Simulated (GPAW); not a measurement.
# ZnS (Wurtzite-4H) (P6_3mc) in GPAW: a series of runs, part 2 of 2

GPAW 26.7.0. The steps go on from the part before.

### 3 Equation of state, LDA

File run.py:

```python
from ase import Atoms
from ase.eos import EquationOfState
from ase.io import Trajectory
from ase.units import GPa
from gpaw import GPAW, PW

atoms = Atoms(['Zn', 'Zn', 'Zn', 'Zn', 'S', 'S', 'S', 'S'],
              cell=[[3.8227, 0.0, 0.0],
                    [-1.91135, 3.310555311, 0.0],
                    [0.0, 0.0, 12.52]],
              scaled_positions=[[0.6666666667, 0.3333333333, 0.75],
                                [0.3333333333, 0.6666666667, 0.25],
                                [0.0, 0.0, 0.5],
                                [0.0, 0.0, 0.0],
                                [0.6666666667, 0.3333333333, 0.9375],
                                [0.3333333333, 0.6666666667, 0.4375],
                                [0.0, 0.0, 0.6875],
                                [0.0, 0.0, 0.1875]],
              pbc=True)

traj = Trajectory('eos.traj', 'w')
volumes, energies = [], []
for x in [0.94, 0.96, 0.98, 1.0, 1.02, 1.04, 1.06]:
    a = atoms.copy()
    a.set_cell(atoms.cell * x**(1 / 3), scale_atoms=True)
    calc = GPAW(mode=PW(600),
                xc='LDA',
                kpts={'size': (5, 5, 2), 'gamma': True},
                occupations={'name': 'fermi-dirac', 'width': 0.05},
                nbands=57,
                convergence={'density': 1e-05, 'energy': 1e-05},
                maxiter=150,
                txt=f'eos-{x:.2f}.txt')
    a.calc = calc
    energies.append(a.get_potential_energy(force_consistent=True))
    volumes.append(a.get_volume())
    p = -a.get_stress()[:3].mean() / GPa
    calc.write(f'eos-{x:.2f}.gpw')
    traj.write(a)
    print(f'{x:.2f} {volumes[-1]:10.4f} A^3 {energies[-1]:14.6f} eV {p:9.3f} GPa', flush=True)

v0, e0, B = EquationOfState(volumes, energies, eos='birchmurnaghan').fit()
print(f'V0 = {v0:.4f} A^3, E0 = {e0:.6f} eV, B0 = {B / GPa:.2f} GPa')
```

Potentials or basis: the program's PAW data sets (release 1.2.1) made for this functional, pw.

On the command line:

```bash
$ OMP_NUM_THREADS=1 python run.py
```

Run time: 4.7 min. Hardware: 1 thread of Intel Xeon 6975P-C (Granite Rapids), shared host; peak memory 0.53 GiB.

The run converged. Its results:

- Equilibrium volume: 18.51 Å³/atom (rough: see the caveat)
- Bulk modulus at fixed shape and positions: 87 GPa (rough)

Energy against volume, from the lowest point:
```
volume (Å³/atom)  energy (meV/atom)
          18.617               0.00
          19.013               3.37
          19.409              10.69
          19.805              21.54
          20.202              35.52
          20.598              52.29
          20.994              71.55
```

Caveat: the k mesh is coarse (spacing up to 0.38 Å⁻¹), so the values aren't converged; the minimum lies near or beyond the end of the volumes run; the cell was scaled at fixed shape and fractional positions, which overstates the stiffness of a crystal with free parameters, most of all of layers and chains.

### 4 Band structure, PBE

File run.py:

```python
from ase import Atoms
from ase.dft.bandgap import bandgap
from ase.io import write
from ase.units import GPa
from gpaw import GPAW, PW

atoms = Atoms(['Zn', 'Zn', 'Zn', 'Zn', 'S', 'S', 'S', 'S'],
              cell=[[3.8227, 0.0, 0.0],
                    [-1.91135, 3.310555311, 0.0],
                    [0.0, 0.0, 12.52]],
              scaled_positions=[[0.6666666667, 0.3333333333, 0.75],
                                [0.3333333333, 0.6666666667, 0.25],
                                [0.0, 0.0, 0.5],
                                [0.0, 0.0, 0.0],
                                [0.6666666667, 0.3333333333, 0.9375],
                                [0.3333333333, 0.6666666667, 0.4375],
                                [0.0, 0.0, 0.6875],
                                [0.0, 0.0, 0.1875]],
              pbc=True)

calc = GPAW(mode=PW(600),
            xc='PBE',
            kpts={'size': (5, 5, 2), 'gamma': True},
            occupations={'name': 'fermi-dirac', 'width': 0.05},
            nbands=57,
            convergence={'density': 1e-05, 'energy': 1e-05},
            maxiter=150,
            txt='gpaw.txt')
atoms.calc = calc
energy = atoms.get_potential_energy()
forces = atoms.get_forces()
stress = atoms.get_stress()
calc.write('gs.gpw')
write('result.traj', atoms)
print(f'Energy: {energy:.6f} eV')
print('Forces (eV/A):')
print(forces.round(4))
print('Stress (GPa):', (stress / GPa).round(3))
print('Fermi level:', round(calc.get_fermi_level(), 4), 'eV')
print(f'Gap: {bandgap(calc)[0]:.4f} eV, direct: {bandgap(calc, direct=True)[0]:.4f} eV')

path = atoms.cell.bandpath('GMKGALHA,LM,KH', npoints=60, eps=1e-4)
bs_calc = calc.fixed_density(kpts=path, symmetry='off', nbands=87,
                             convergence={'bands': 'CBM+6.0', 'eigenstates': 1e-6}, txt='bands.txt')
bs = bs_calc.band_structure()
bs.write('bs.json')
print(f'Gap on the path: {bandgap(bs_calc)[0]:.4f} eV')
```

Potentials or basis: GPAW PAW data sets (gpaw-data 1.2.1), pw.

On the command line:

```bash
$ OMP_NUM_THREADS=1 python run.py
```

It took 4.9 min on 1 thread of Intel Xeon 6975P-C (Granite Rapids), shared host; peak memory 0.87 GiB.

It converged, with:

```yaml
Free_energy: -27.6650 eV
Pressure: 1.4 GPa
Largest_force: 0.047 eV/Å
Band_gap_on_the_k_mesh: 2.12 eV, direct
Band_gap_along_the_path: 2.12 eV, direct
```

Forces on the atoms (eV/Å):
```
Zn   0.000  0.000  0.012
Zn   0.000  0.000  0.012
Zn   0.000  0.000  0.027
Zn   0.000  0.000  0.026
S    0.000  0.000  0.008
S    0.000  0.000  0.008
S    0.000  0.000 -0.047
S    0.000  0.000 -0.047
```

Stress tensor (GPa, compression positive):
```
1.48 0.00 0.00
0.00 1.48 0.00
0.00 0.00 1.21
```

Levels at the corners of the path, in eV from the valence-band top:
| point | band 33 | band 34 | band 35 | band 36 | band 37 | band 38 | band 39 | band 40 |
| --- | --- | --- | --- | --- | --- | --- | --- | --- |
| Γ | -0.45 | -0.04 | 0.00 | 0.00 | 2.12 | 3.19 | 3.38 | 3.62 |
| M | -1.58 | -1.57 | -1.10 | -0.87 | 3.30 | 3.36 | 3.76 | 4.34 |
| K | -2.28 | -1.74 | -1.74 | -1.32 | 4.49 | 4.91 | 4.91 | 5.24 |
| Γ | -0.45 | -0.04 | 0.00 | 0.00 | 2.12 | 3.19 | 3.38 | 3.62 |
| A | -0.14 | -0.14 | -0.14 | -0.14 | 2.97 | 2.97 | 3.31 | 3.31 |
| L | -1.49 | -1.49 | -1.10 | -1.10 | 3.69 | 3.69 | 4.02 | 4.02 |
| H | -1.79 | -1.79 | -1.60 | -1.60 | 4.38 | 4.38 | 5.18 | 5.18 |
| A | -0.14 | -0.14 | -0.14 | -0.14 | 2.97 | 2.97 | 3.31 | 3.31 |
| L | -1.49 | -1.49 | -1.10 | -1.10 | 3.69 | 3.69 | 4.02 | 4.02 |
| M | -1.58 | -1.57 | -1.10 | -0.87 | 3.30 | 3.36 | 3.76 | 4.34 |
| K | -2.28 | -1.74 | -1.74 | -1.32 | 4.49 | 4.91 | 4.91 | 5.24 |
| H | -1.79 | -1.79 | -1.60 | -1.60 | 4.38 | 4.38 | 5.18 | 5.18 |

### 5 Band structure, PBEsol

Changes to run.py since step 4:

```diff
@@ -4,3 +4,5 @@
 from ase.units import GPa
-from gpaw import GPAW, PW
+from gpaw import GPAW, PW, setup_paths
+
+setup_paths.insert(0, '.')
 
@@ -21,3 +23,3 @@
 calc = GPAW(mode=PW(600),
-            xc='PBE',
+            xc='PBEsol',
             kpts={'size': (5, 5, 2), 'gamma': True},
```

Potentials or basis: PAW data sets generated in the run's folder for this functional, pw.

On the command line:

```bash
$ gpaw-setup -f PBEsol S Zn
$ OMP_NUM_THREADS=1 python run.py
```

It took 5.1 min on 1 thread of Intel Xeon 6975P-C (Granite Rapids), shared host; peak memory 0.87 GiB.

It converged, with:

```
Free energy             : -30.5792 eV
Pressure                : -2.2 GPa
Largest force           : 0.043 eV/Å
Band gap on the k mesh  : 1.98 eV, direct
Band gap along the path : 1.98 eV, direct
```

Forces in eV/Å, atoms in the order of the input:
```
Zn   0.000  0.000  0.010
Zn   0.000  0.000  0.010
Zn   0.000  0.000  0.023
Zn   0.000  0.000  0.023
S    0.000  0.000  0.010
S    0.000  0.000  0.011
S    0.000  0.000 -0.043
S    0.000  0.000 -0.043
```

Stress tensor (GPa, compression positive):
```
-2.11  0.00  0.00
 0.00 -2.11  0.00
 0.00  0.00 -2.38
```

Levels at the corners of the path, in eV from the valence-band top:
```csv
point,band 33,band 34,band 35,band 36,band 37,band 38,band 39,band 40
Γ,-0.46,-0.04,0.00,0.00,1.98,3.07,3.26,3.50
M,-1.60,-1.59,-1.12,-0.88,3.17,3.21,3.63,4.21
K,-2.32,-1.77,-1.77,-1.33,4.39,4.79,4.79,5.10
Γ,-0.46,-0.04,0.00,0.00,1.98,3.07,3.26,3.50
A,-0.14,-0.14,-0.14,-0.14,2.86,2.86,3.19,3.19
L,-1.52,-1.52,-1.11,-1.11,3.56,3.56,3.89,3.89
H,-1.82,-1.82,-1.62,-1.62,4.24,4.24,5.10,5.10
A,-0.14,-0.14,-0.14,-0.14,2.86,2.86,3.19,3.19
L,-1.52,-1.52,-1.11,-1.11,3.56,3.56,3.89,3.89
M,-1.60,-1.59,-1.12,-0.88,3.17,3.21,3.63,4.21
K,-2.32,-1.77,-1.77,-1.33,4.39,4.79,4.79,5.10
H,-1.82,-1.82,-1.62,-1.62,4.24,4.24,5.10,5.10
```

### 6 Summary

| task | level | potentials or basis | band path | band points | mesh quality | gap on the mesh (eV) | pressure (GPa) | largest force (eV/Å) |
| --- | --- | --- | --- | --- | --- | --- | --- | --- |
| band structure | LDA | the program's PAW data sets (release 1.2.1) made for this functional, pw | GMKGALHA,LM,KH | 60 | not flagged | 1.87 | -5.1 | 0.04 |
| equation of state | LDA | the program's PAW data sets (release 1.2.1) made for this functional, pw | - | - | coarse | - | - | - |
| band structure | PBE | GPAW PAW data sets (gpaw-data 1.2.1), pw | GMKGALHA,LM,KH | 60 | not flagged | 2.12 | 1.4 | 0.05 |
| band structure | PBEsol | PAW data sets generated in the run's folder for this functional, pw | GMKGALHA,LM,KH | 60 | not flagged | 1.98 | -2.2 | 0.04 |

Alike in all rows: no spin polarisation; cell as given; k mesh 5 × 5 × 2; cutoff (eV) 600; smearing fermi-dirac 0.05 eV.

Caveats: some runs use coarse meshes; the minimum lies near or beyond the end of the volumes run (some runs); the cell was scaled at fixed shape and fractional positions, which overstates the stiffness of a crystal with free parameters, most of all of layers and chains (some runs).

Total energies depend on the potentials used, so only differences within one code and one set of settings carry meaning.

### 7 Comparison with measurements

Step 2. Against the measured gap of ZnS, 3.911 eV (direct; 4 K; a printed reference work, monograph), the calculated 1.87 eV is off by -2.04 eV. So large a miss can be the level of theory's own, or it may mean another phase, state or a wrong row. The value is that of LDA, without temperature or zero-point motion. Semilocal functionals fall short of measured gaps as a rule.

Step 4. A measured gap of ZnS is 3.911 eV (direct; 4 K; a printed reference work, monograph); the calculated 2.12 eV misses it by -1.79 eV. The value is that of PBE, without temperature or zero-point motion. Semilocal functionals fall short of measured gaps as a rule.

Step 5. Measured gap of ZnS: 3.911 eV (direct; 4 K; a printed reference work, monograph). This calculation gives 1.98 eV (-1.93 eV). The value is that of PBEsol, without temperature or zero-point motion. Semilocal functionals fall short of measured gaps as a rule.
